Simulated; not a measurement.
A plane-wave DFT run (scalar-relativistic PAW potentials unless the input names others): input and command.

```yaml
crystal:
  lattice:
    - [0.0, 5.4700937543, -5.4700937543]
    - [5.4700937543, 5.4700937543, 0.0]
    - [5.4700937543, 0.0, -5.4700937543]
  atoms:
    - { symbol: Se, position: [0.1175490896, 0.1271997719, 0.1282504842], spin: 0.2 }
    - { symbol: Si, position: [0.122340482, 0.6248507832, 0.1257958746] }
    - { symbol: Si, position: [0.6230836221, 0.1242657053, 0.1264912837] }
    - { symbol: Si, position: [0.6291058636, 0.6300728842, 0.1211161649] }
    - { symbol: Si, position: [0.1210508931, 0.1223369586, 0.6286408382] }
    - { symbol: Si, position: [0.1208434324, 0.6265536236, 0.6295408607] }
    - { symbol: Si, position: [0.6245221462, 0.1229843065, 0.6285411833] }
    - { symbol: Si, position: [0.6237608686, 0.6256608731, 0.6265659187] }
    - { symbol: Si, position: [0.2678637533, 0.716497718, 0.2588057496], spin: 0.2 }
    - { symbol: Si, position: [0.2535948512, 0.2576297599, 0.264405268], spin: 0.2 }
    - { symbol: Si, position: [0.7488058461, 0.750862279, 0.2540044177] }
    - { symbol: Si, position: [0.7134436947, 0.2672792198, 0.2647101116], spin: 0.2 }
    - { symbol: Si, position: [0.2506474866, 0.7488382471, 0.7516904828] }
    - { symbol: Si, position: [0.2574001028, 0.2568255014, 0.7256469446], spin: 0.2 }
    - { symbol: Si, position: [0.7482209799, 0.7504603462, 0.748763831] }
    - { symbol: Si, position: [0.7469509644, 0.2519541244, 0.7519025881] }
  host:
    lattice:
      - [0.0, 2.7350468771, 2.7350468771]
      - [2.7350468771, 0.0, 2.7350468771]
      - [2.7350468771, 2.7350468771, 0.0]
    atoms:
      - { symbol: Si, position: [0.75, 0.75, 0.75] }
      - { symbol: Si, position: [0.5, 0.5, 0.5] }
total_charge: 1
basis:
  ecutwfc: 420
  xc_grid: 2
kpoints:
  mp_grid: { grid: [2, 2, 2], shift: [0.0, 0.0, 0.0] }
hamiltonian:
  xc: b3-lyp
scf:
  occupations: { method: gaussian, width: 0.01 }
  max_iter: 75
output:
  forces: true
  eigenvalues: true
magnetization:
  spin_polarized: true
relax:
  adjacent_minimum: "off"
  f_tol: 0.025
  max_steps: 45
```

```bash
dft run input.yaml --threads 4 --pin off --max-ram 8192MiB --backend cpu --events-out ev --progress --plain --runs-dir out
```

**Question.** What is wrong with this input?

**Answer.** The program refuses it, because of an unknown functional (hamiltonian.xc: "pbe" → "b3-lyp"; the functional meant is spelt b3lyp). With the sound run's settings it is accepted.

Abridged log:
```
Error: YAML parse error: error: line 38 column 7: hamiltonian.xc: unknown variant `b3-lyp`, expected one of `lda`, `lda-pw`, `pw92`, `pbe`, `pbesol`, `rpbe`, `revpbe`, `blyp`, `pbe0`, `revpbe0`, `b3lyp`, `b3lyp5`, `hse06`, `wpbeh`, `hiss`, `lc_wpbe`, `cam_b3lyp`, `hf`, `r2scan`, `r2scanh`, `r2scan0`, `r2scan50`
  --> <input>:38:7
   |
36 |   mp_grid: { grid: [2, 2, 2], shift: [0.0, 0.0, 0.0] }
37 | hamiltonian:
38 |   xc: b3-lyp
   |       ^ hamiltonian.xc: unknown variant `b3-lyp`, expected one of `lda`, `lda-pw`, `pw92`, `pbe`, `pbesol`, `rpbe`, `revpbe`, `blyp`, `pbe0`, `revpbe0`, `b3lyp`, `b3lyp5`, `hse06`, `wpbeh`, `hiss`, `lc_wpbe`, `cam_b3lyp`, `hf`, `r2scan`, `r2scanh`, `r2scan0`, `r2scan50`
39 | scf:
40 |   occupations: { method: gaussian, width: 0.01 }
   |
```